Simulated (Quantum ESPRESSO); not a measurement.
A calculation with Quantum ESPRESSO 7.5 of ZrSeS (ASE script, structure from a P1 CIF):

The input run.py:

```python
import numpy as np
from ase.calculators.espresso import Espresso, EspressoProfile
from ase.io import read

atoms = read('ZrSeS.cif')

input_data = {
    'control': {'calculation': 'scf', 'prefix': 'pwscf', 'outdir': './tmp', 'tprnfor': True, 'tstress': True, 'disk_io': 'nowf'},
    'system': {'ecutwfc': 45.0, 'ecutrho': 360.0, 'nbnd': 19, 'occupations': 'smearing', 'smearing': 'fd', 'degauss': 0.00367493},
    'electrons': {'conv_thr': 6e-10, 'electron_maxstep': 120, 'mixing_beta': 0.5},
}
pseudopotentials = {'Se': 'se_pbesol_v1.uspp.F.UPF', 'Zr': 'zr_pbesol_v1.uspp.F.UPF', 'S': 's_pbesol_v1.4.uspp.F.UPF'}
profile = EspressoProfile(command='mpirun -n 2 pw.x -nk 2', pseudo_dir='pseudo')
dft = Espresso(profile=profile, input_data=input_data, pseudopotentials=pseudopotentials, kpts=(8, 8, 5), koffset=(0, 0, 0))
atoms.calc = dft

print(f'energy {atoms.get_potential_energy():.8f} eV')
print('forces (eV/A)')
print(np.round(atoms.get_forces(), 6))
print('stress (eV/A^3, Voigt)')
print(np.round(atoms.get_stress(), 8))
print(f'Fermi level {dft.get_fermi_level():.4f} eV')
```

The input ZrSeS.cif:

```cif
data_ZrSeS
_cell_length_a 3.75002383
_cell_length_b 3.75002383
_cell_length_c 6.23482089
_cell_angle_alpha 90.00000000
_cell_angle_beta 90.00000000
_cell_angle_gamma 120.00000000
_space_group_name_H-M_alt 'P1'
_space_group_name_Hall 'P 1'
_space_group_IT_number 1
loop_
_space_group_symop_operation_xyz
'x,y,z'
loop_
_atom_site_label
_atom_site_type_symbol
_atom_site_symmetry_multiplicity
_atom_site_Wyckoff_symbol
_atom_site_fract_x
_atom_site_fract_y
_atom_site_fract_z
_atom_site_occupancy
Zr1 Zr 1 a 0.0000000000 0.0000000000 0.0125095500 1
Se1 Se 1 a 0.6666666667 0.3333333333 0.7533784300 1
S1 S 1 a 0.3333333333 0.6666666667 0.2341120300 1
```

Potentials or basis: GBRV 1.5 PBEsol.

Command:

```console
$ OMP_NUM_THREADS=1 python run.py
```

The cell comes from a database or a generator and needn't be the stable form of this composition.

Question: Write the same calculation in another form: native input, structure typed inline.

Answer: As run:

File pw.in:

```
&CONTROL
  calculation = 'scf'
  prefix = 'pwscf'
  outdir = './tmp'
  pseudo_dir = './pseudo'
  tprnfor = .true.
  tstress = .true.
  disk_io = 'low'
/
&SYSTEM
  ibrav = 0
  celldm(1) = 8
  nat = 3
  ntyp = 3
  ecutwfc = 45
  ecutrho = 360
  nbnd = 19
  occupations = 'smearing'
  smearing = 'fd'
  degauss = 0.00367493
/
&ELECTRONS
  conv_thr = 6d-10
  electron_maxstep = 120
  mixing_beta = 0.5
/
ATOMIC_SPECIES
Zr    91.2240 zr_pbesol_v1.uspp.F.UPF
Se    78.9710 se_pbesol_v1.uspp.F.UPF
S     32.0600 s_pbesol_v1.4.uspp.F.UPF
CELL_PARAMETERS alat
  0.8858147508613   0.0000000000000   0.0000000000000
 -0.4429073754188   0.7671380772800   0.0000000000000
  0.0000000000000   0.0000000000000   1.4727629907665
ATOMIC_POSITIONS crystal
Zr     0.0000000000    0.0000000000    0.0125095500
Se     0.6666666667    0.3333333333    0.7533784300
S      0.3333333333    0.6666666667    0.2341120300
K_POINTS automatic
8 8 5 0 0 0
```

pp_density.in

```
&INPUTPP
  prefix = 'pwscf'
  outdir = './tmp'
  filplot = 'density.dat'
  plot_num = 0
/
&PLOT
  nfile = 1
  filepp(1) = 'density.dat'
  iflag = 3
  output_format = 6
  fileout = 'density.cube'
/
```

pp_potential.in

```
&INPUTPP
  prefix = 'pwscf'
  outdir = './tmp'
  filplot = 'potential.dat'
  plot_num = 11
/
&PLOT
  nfile = 1
  filepp(1) = 'potential.dat'
  iflag = 3
  output_format = 6
  fileout = 'potential.cube'
/
```

Potentials or basis: GBRV 1.5 PBEsol.

Launch:

```console
$ OMP_NUM_THREADS=1 mpirun -n 2 pw.x -nk 2 -in pw.in > pw.out
$ OMP_NUM_THREADS=1 mpirun -n 1 pp.x -in pp_density.in > pp_density.out
$ OMP_NUM_THREADS=1 mpirun -n 1 pp.x -in pp_potential.in > pp_potential.out
```

Both were run:

|  | ASE script, structure from a P1 CIF | native input, structure typed inline |
| --- | --- | --- |
| Pressure | -2.5 GPa | -2.5 GPa |
| Largest force | 0.184 eV/Å | 0.184 eV/Å |
| Band gap on the k mesh | 0.65 eV, indirect (least direct gap 1.22 eV) | 0.65 eV, indirect (least direct gap 1.22 eV) |

Keys that steer only the numerical path or the files written may differ.

Caveat: an odd mesh through Γ misses points on the zone boundary, where band edges often lie; this functional lacks dispersion, which binds the layers, so the pressure and a relaxed spacing across them are unreliable.

Cost: of two timed runs behind this (PBEsol single point; inputs of 3 atoms), the shorter needed 28 s of wall time and the longer 31 s, on 2 MPI ranks of Arm Neoverse V2. The hosts were shared, so the times are rough.
